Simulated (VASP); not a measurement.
A run of VASP 6.6.1:

File INCAR:

```
SYSTEM = TaSe2
ALGO = Normal
EDIFF = 1E-6
EDIFFG = -0.01
ENCUT = 600
GGA = PS
IBRION = 2
ISIF = 3
ISMEAR = -1
LASPH = .True.
LCHARG = .False.
LREAL = .False.
LWAVE = .False.
NELM = 100
NSW = 60
PREC = Accurate
PSTRESS = 20
SIGMA = 0.05
```

KPOINTS

```
k-points
0
Gamma
  7 7 2
  0 0 0
```

POSCAR

```
TaSe2
1.0
    3.4300000000      0.0000000000      0.0000000000
   -1.7150000000      2.9704671350      0.0000000000
    0.0000000000      0.0000000000     12.7100000000
Ta Se
2 4
Direct
    0.0000000000      0.0000000000      0.7500000000
    0.0000000000      0.0000000000      0.2500000000
    0.6666666667      0.3333333333      0.8820000000
    0.3333333333      0.6666666667      0.3820000000
    0.6666666667      0.3333333333      0.6180000000
    0.3333333333      0.6666666667      0.1180000000
```

Potentials or basis: VASP PAW PBE potentials, release 64 (Ta_pv, Se).

Command:

```console
$ cat potpaw_PBE.64/Ta_pv/POTCAR potpaw_PBE.64/Se/POTCAR > POTCAR
$ mpirun -np 1 vasp_std > vasp.out
```

Hardware: 1 thread of Intel(R) Xeon(R) 6975P-C (Granite Rapids) (shared host).

How long does it take, and how much memory?

Run time: 6 min on 1 thread of Intel(R) Xeon(R) 6975P-C (Granite Rapids) (shared host), peak memory 0.32 GiB. Counts: scf iterations 99, k points 16, ion steps 12.
